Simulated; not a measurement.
**HfBe$_{2}$: enthalpy against pressure**

HfBe$_{2}$, P6/mmm, a = 3.776 Å, c = 3.188 Å. The structure is a Materials Project entry; whether it is the stable form wasn't checked. The program: PBE, PAW, 420 eV, Γ-centred 12×12×14 mesh on 3 atoms, Gaussian smearing 0.10 eV; no spin polarisation. Cell and atoms are relaxed at each pressure, and no other structure is tried, so the rows at high pressure may lie past a change of phase. y is the enthalpy over the state at zero pressure; there V0 = 13.126 Å³/atom. The pressures are the targets, met within 0.03 GPa.

| P (GPa) | y (eV/atom) |
| --- | --- |
| -3.0 | -0.2487 |
| 0.0 | 0.0000 |
| 3.0 | 0.2429 |
| 8.0 | 0.6363 |
| 15.0 | ? |
| 30.0 | 2.2379 |
| 60.0 | 4.1894 |

Fit y = c1 P + c2 P² + c3 P³ to the other rows, say what c1 and c2 mean, and predict the missing value.

Least squares on the rows shown. y = 0.081763 P − 0.00027897 P² + 1.3330×10⁻⁶ P³. Since dH/dP = V, c1 is V0: 0.081763 eV/GPa × 160.2 = 13.098 Å³ against 13.126; c2 = −V0/(2B0) gives B0 = 147 GPa, where a Birch–Murnaghan fit to the volumes of the same runs (not shown) gives 127 GPa: a cubic over this range folds the higher terms into c2. At P = 15.0 the fit asked for gives 1.1682 eV/atom. The run gave 1.1664 eV/atom, so the fit is 0.0018 eV/atom too high, 0.041 % of the span of the series, against an rms of 0.0005 eV/atom on the fitted rows. With a term in P⁴ added, a fit to the same known rows predicts 1.1661 eV/atom, so most of the miss is curvature that the known rows already hold.

The mesh isn't the same in all rows (12×12×14, 15×15×14). Spin–orbit coupling is left out, which can shift energies with elements as heavy as these.

Timing: 7 of the runs behind this (inputs of 3 atoms) needed 16 to 26 s of wall time each (median 19 s), on one thread (processor not recorded). Among them: PBE cell relaxation, 20 s. The program was a development build.
